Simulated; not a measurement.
# Calculated with an electronic-structure code: RbVBr3, settings compared

The input file (plane waves):

```yaml
crystal:
  lattice:
    - [7.499302, 0.0, 0.0]
    - [-3.749651, 6.49459, 0.0]
    - [0.0, 0.0, 6.3574]
  atoms:
    - { symbol: V, position: [0.0, 0.0, 0.0] }
    - { symbol: V, position: [0.0, 0.0, 0.5] }
    - { symbol: Rb, position: [0.3333, 0.6667, 0.75] }
    - { symbol: Rb, position: [0.6666, 0.3333, 0.25] }
    - { symbol: Br, position: [0.1666, 0.3332, 0.25] }
    - { symbol: Br, position: [0.8334, 0.1666, 0.75] }
    - { symbol: Br, position: [0.6668, 0.8334, 0.25] }
    - { symbol: Br, position: [0.8334, 0.6668, 0.75] }
    - { symbol: Br, position: [0.1666, 0.8334, 0.25] }
    - { symbol: Br, position: [0.3332, 0.1666, 0.75] }
  symmetry: { tolerance: 0.0003 }
kpoints:
  mp_grid: { grid: [3, 3, 3], shift: [0, 0, 0] }
magnetization:
  spin_polarized: false
scf:
  occupations: { method: fermi_dirac }
hamiltonian:
  pseudopotentials: { kind: paw }
  xc: pbe
basis:
  ecutwfc: 420
output:
  forces: true
  stress: true
  eigenvalues: true
```

Launch command:

```bash
dft run input.yaml --threads 1 --pin off --max-ram 2560MiB --backend cpu --events-out ev --progress --plain --runs-dir out
```

Origin of the cell: a database entry, scaled a little.

The smearing width isn't typed, so it takes its default of 0.1 eV.

Output of this run (shortened):

```
SCF iter   1: F=—  HF=-29068.582205 eV  Δρ=1.51e-3  dr2=3.68e-3
SCF iter   2: F=—  HF=-29068.595142 eV  Δρ=1.54e-3  dr2=4.16e-3
SCF iter   3: F=—  HF=-29068.593741 eV  Δρ=2.15e-4  dr2=8.81e-5
SCF iter   4: F=—  HF=-29068.593641 eV  Δρ=7.31e-5  dr2=1.25e-5
SCF iter   5: F=—  HF=-29068.593639 eV  Δρ=2.39e-5  dr2=2.81e-6
SCF iter   6: F=—  HF=-29068.593639 eV  Δρ=1.64e-5  dr2=1.36e-6
SCF iter   7: F=—  HF=-29068.593639 eV  Δρ=7.11e-6  dr2=4.40e-7
SCF iter   8: F=-29068.593639 eV  HF=-29068.593639 eV  Δρ=3.62e-6  dr2=3.66e-8
SCF 1 converged in 8 iterations: F = -29068.593639 eV  dr2 = 3.66e-8
SCF converged after 8 iterations
Free energy (F): -29068.593639 eV
Harris-Foulkes:  -29068.593639 eV  (|F-HF|=2.63e-8)
Internal energy: -29068.045926 eV  (E = F + TS)
E sigma→0 (E₀):  -29068.319782 eV
Entropy (-TS):   -0.547713 eV (-54.771 meV/atom)
Fermi energy:    6.079181 eV
--- Per-component energies (eV) ---
  E_band       = -813.903013
  E_kinetic    = 1848.903222
  E_local      = -6637.027524  (includes V_loc(G=0)·N_el)
  E_nonlocal   = 684.783053
  E_hartree    = 2526.453257
  E_xc         = -2103.533448
  E_vxc        = -1218.572303  (∫ρ·V_xc dr)
  E_paw        = -20945.455192  (= ΣΔE_a)
  E_vpaw       = -544.908901  (= ΣTr[D̂ρ^β])
  E_aug_tail   = 0.000558  (compensation charges beyond the density's cutoff)
  E_ewald      = -4442.169852
  E_smearing   = -0.547713  (= −TS)
  Σ components = -29068.593639   (vs F -29068.593639, Δ=0.00e0)
--- Forces (eV/Å), atoms counted from 1 ---
  atom   1  V     -0.000000    -0.000000     0.000000
  atom   2  V     -0.000000    -0.000000     0.000000
  atom   3  Rb     0.000000    -0.000000     0.000000
[… 2 lines left out …]
  atom   6  Br     0.568291    -0.328103     0.000000
  atom   7  Br     0.568291     0.328103     0.000000
  atom   8  Br    -0.000000     0.656206     0.000000
  atom   9  Br    -0.568291     0.328103     0.000000
  atom  10  Br    -0.568291    -0.328103     0.000000
  max |Σ_I F_I| component: 2.22e-16 eV/Å
--- Stress (GPa, compression-positive) ---
       -1.450438       0.000000       0.000000
        0.000000      -1.450438       0.000000
        0.000000       0.000000      -3.823090
  P = ⅓ Tr σ = -2.2413 GPa (-22.413 kbar)
```

The same input was run again with these changes:

1. `basis.ecutwfc` 420 → "500 eV"; `kpoints.mp_grid.grid` [3, 3, 3] → [1, 1, 1]
2. `scf.occupations.width` default → 0.005; `basis.xc_grid` default → 4
3. `scf.eigensolver.kind` default → davidson; `basis.precision` default → f64; `scf.initial_density.chi_scale` default → 0.0
4. `hamiltonian.xc` pbe → revpbe; `scf.initial_density.chi_scale` default → 0.0; `hamiltonian.hubbard` default → { sites: [{ species: V, l: d, u_eff: 1.0 }], double_counting: fll }

```json
{"run": "base", "end": "converged", "SCF iterations": "8", "P (GPa)": "-2.24", "max force component (eV/Å)": "0.656", "moment (μB)": "–", "ΔE(σ→0) (meV/atom)": "0"}
{"run": "1", "end": "converged", "SCF iterations": "9", "P (GPa)": "-1.37", "max force component (eV/Å)": "0.772", "moment (μB)": "–", "ΔE(σ→0) (meV/atom)": "95.59"}
{"run": "2", "end": "converged", "SCF iterations": "9", "P (GPa)": "-2.46", "max force component (eV/Å)": "0.641", "moment (μB)": "–", "ΔE(σ→0) (meV/atom)": "13.68"}
{"run": "3", "end": "converged", "SCF iterations": "11", "P (GPa)": "-2.24", "max force component (eV/Å)": "0.656", "moment (μB)": "–", "ΔE(σ→0) (meV/atom)": "0.00"}
{"run": "4", "end": "converged", "SCF iterations": "11", "P (GPa)": "-0.61", "max force component (eV/Å)": "0.526", "moment (μB)": "–", "ΔE(σ→0) (meV/atom)": "–"}
```

Energies are compared only where functional, datasets, charge and starting cell are the same.

Not properties of the system: run 1 (too coarse or loose: `kpoints.mp_grid.grid` = [1, 1, 1]).

Caveats of the base run: no spin polarisation, so a magnetic state may lie lower; the k mesh is coarse if the cell is a metal.

Run 4: forces of this functional can be a tenth off on datasets made under PBE.

The base run ran for 6.1 s on 1 thread of Arm Neoverse V2, on a shared host, peak memory 0.53 GiB, from the program's own first density.
